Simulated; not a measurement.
SrTl (Pm-3m), trigonal deformation path

Theory: DFT PBE, scalar-relativistic, plane waves, PAW. Settings: plane waves to 420 eV, k-mesh 16×16×16 (Γ-centred), Gaussian smearing 0.15 eV. Spin–orbit coupling is left out, which can shift energies with elements as heavy as these. No spin polarisation. Energies are free energies at this smearing, counted from the undisturbed cell; pressure is positive in compression.

The undisturbed cell (relaxed at this level; it needn't be the usual structure):

```
Sr Tl
1.0
     4.11189    0.00000    0.00000
     0.00000    4.11189    0.00000
     0.00000    0.00000    4.11189
Sr Tl
1 1
Direct
  0.00000 0.00000 0.00000
  0.50000 0.50000 0.50000
```

At fixed volume and fractional coordinates, lengths along (0.577, 0.577, 0.577) are scaled against those across it; ρ is that ratio over its starting value. The cell is metallic on the mesh throughout. At ρ = 2.000 the cell becomes cubic (Fm-3m), and there the slope of the energy vanishes by symmetry.

```
    ρ  ΔE (meV/atom)
0.500         3813.0
0.600         1591.4
0.710          578.8
0.850          106.0
0.930           18.5
1.000            0.0
1.200           77.2
1.410          200.9
1.700          313.6
2.000          350.4
```

**Question.** Predict the pressure (GPa) at each point.

**Answer.**
```csv
ρ,pressure (GPa)
0.500,34.5
0.600,14.9
0.710,6.0
0.850,1.3
0.930,0.3
1.000,0.0
1.200,1.1
1.410,2.8
1.700,4.2
2.000,4.6
```

Cost: 10 runs of about 3.8 core-minutes in all, on AMD EPYC 7R43 (Zen 3) (shared hosts).